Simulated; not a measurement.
Structure: a 2-atom cell of AgF started from a crystallographic database, at its r2SCAN+rVV10 minimum. The symmetry is Fm-3m (No. 225, cubic); a = 4.885 Å in the conventional setting, 14.57 Å³ an atom. Ag is surrounded by 6 F at 2.44 Å; F is surrounded by 6 Ag at 2.44 Å.

```cif
data_structure
_symmetry_space_group_name_H-M 'Fm-3m'
_symmetry_Int_Tables_number 225
_cell_length_a 4.8852
_cell_length_b 4.8852
_cell_length_c 4.8852
_cell_angle_alpha 90.000
_cell_angle_beta 90.000
_cell_angle_gamma 90.000
_cell_volume 116.59
loop_
_atom_site_label
_atom_site_type_symbol
_atom_site_symmetry_multiplicity
_atom_site_Wyckoff_symbol
_atom_site_fract_x
_atom_site_fract_y
_atom_site_fract_z
_atom_site_occupancy
Ag1 Ag 4 a 0.00000 0.00000 0.00000 1
F1 F 4 b 0.50000 0.00000 0.00000 1
```

4 runs of a PAW code on this cell differ in the functional (and in the settings that go with it). Levels are in eV from each run's valence top; v1 is the last filled band, c1 the first empty one.

Run A, mean stress +6.0 GPa (compression positive):
```
point     v2     v1     c1     c2
    Γ  -1.58  -1.58  -0.55  15.30
    X  -1.11  -1.11   5.51   7.14
    U  -1.19  -0.55   6.21   7.80
```

Run B, mean stress -4.9 GPa (compression positive):
```
point     v2     v1     c1     c2
    Γ  -1.60  -1.60  -0.77  15.06
    X  -1.10  -1.10   5.23   6.90
    U  -1.18  -0.56   5.94   7.56
```

Run C, mean stress +1.7 GPa (compression positive):
```
point     v2     v1     c1     c2
    Γ  -1.55  -1.55  -0.08  15.72
    X  -1.12  -1.12   6.18   7.70
    U  -1.20  -0.55   6.88   8.37
```

Run D, mean stress +5.0 GPa (compression positive):
```
point     v2     v1    c1     c2
    Γ  -1.75  -1.75  1.30  17.13
    X  -1.20  -1.20  7.74   9.16
    U  -1.27  -0.62  8.49   9.82
```

Task: Match the runs to LDA, PBE, r2SCAN, HSE06.

Result: A is PBE, B is LDA, C is r2SCAN, D is HSE06. In order of the gap: LDA none (overlap 0.77), PBE none (overlap 0.55), r2SCAN none (overlap 0.08), HSE06 1.30 eV.

Spin-unpolarised throughout; all numbers are computed.

The runs are scalar-relativistic, without spin-orbit coupling.

The program warns that its thresholds are loose for a hybrid's stress.

Where bands overlap, v1 and c1 are numbered by the electron count and aren't everywhere filled or empty.

Where bands overlap the cell is a metal at that level, and these k meshes limit energies, forces and stress.

The meshes of the hybrids are coarse, so their gaps aren't converged to the digits shown.

Timing: 6 timed runs behind this (inputs of 2 atoms) took 0.83 to 20 s of wall time each (median 2.1 s), on 2 threads (processor not recorded). Among them: LDA single point, 0.83 s; PBE band structure, 0.9 s; r2SCAN single point, 2 s; r2SCAN+rVV10 relaxation, 7.4 s; HSE06 single point, 20 s. Launch command: `dft run input.yaml --threads 2 --pin off --max-ram 2211MiB --backend cpu --events-out ev --progress --plain --runs-dir out`. The times give a sense of scale, and aren't a controlled comparison. The program was a development build.
